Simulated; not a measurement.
SnSb: one input, then a changed one

The cell is COD entry 9008724, as deposited and not checked against the literature; nothing was relaxed.

First run: DFT, PBE, all-electron LAPW, Dirac equation with spin-orbit coupling.

Command: `dft run input.yaml --threads 1 --pin off --max-ram 2048MiB --backend cpu --events-out ev --progress --plain --runs-dir out` The run took 2.4 min on 1 thread of Arm Neoverse V2, with other jobs on the host, peak memory 0.54 GiB.

```yaml
crystal:
  lattice:
    - [0.0, 3.065, 3.065]
    - [3.065, 0.0, 3.065]
    - [3.065, 3.065, 0.0]
  atoms:
    - { symbol: Sn, position: [0.0, 0.0, 0.0] }
    - { symbol: Sb, position: [0.5, 0.5, 0.5] }
kpoints:
  mp_grid: { grid: [9, 9, 9] }
  band_path:
    path:
      - [0.0, 0.0, 0.0]
      - [0.5, 0.0, 0.5]
      - [0.625, 0.25, 0.625]
      - [0.375, 0.375, 0.75]
      - [0.0, 0.0, 0.0]
      - [0.5, 0.5, 0.5]
      - [0.5, 0.25, 0.75]
      - [0.5, 0.0, 0.5]
    npoints: 5
scf:
  occupations: { method: fermi_dirac, width: 0.03 }
hamiltonian:
  xc: pbe
  pseudopotentials: { kind: all_electron, lapw: { basis_error: 0.001 } }
output:
  forces: true
  stress: true
  eigenvalues: true
magnetization:
  noncollinear: true
  spin_orbit: true
```

Result: converged; pressure 1.69 GPa; 9 SCF iterations.

The input is then changed:

```diff
@@ -22,6 +22,7 @@
 scf:
   occupations: { method: fermi_dirac, width: 0.03 }
+  lower_state_search: "off"
 hamiltonian:
-  xc: pbe
+  xc: lda
   pseudopotentials: { kind: all_electron, lapw: { basis_error: 0.001 } }
 output:
```

Problem. Predict the outcome of the changed run.

Solution. It converged; pressure -2.35 GPa; 9 SCF iterations.
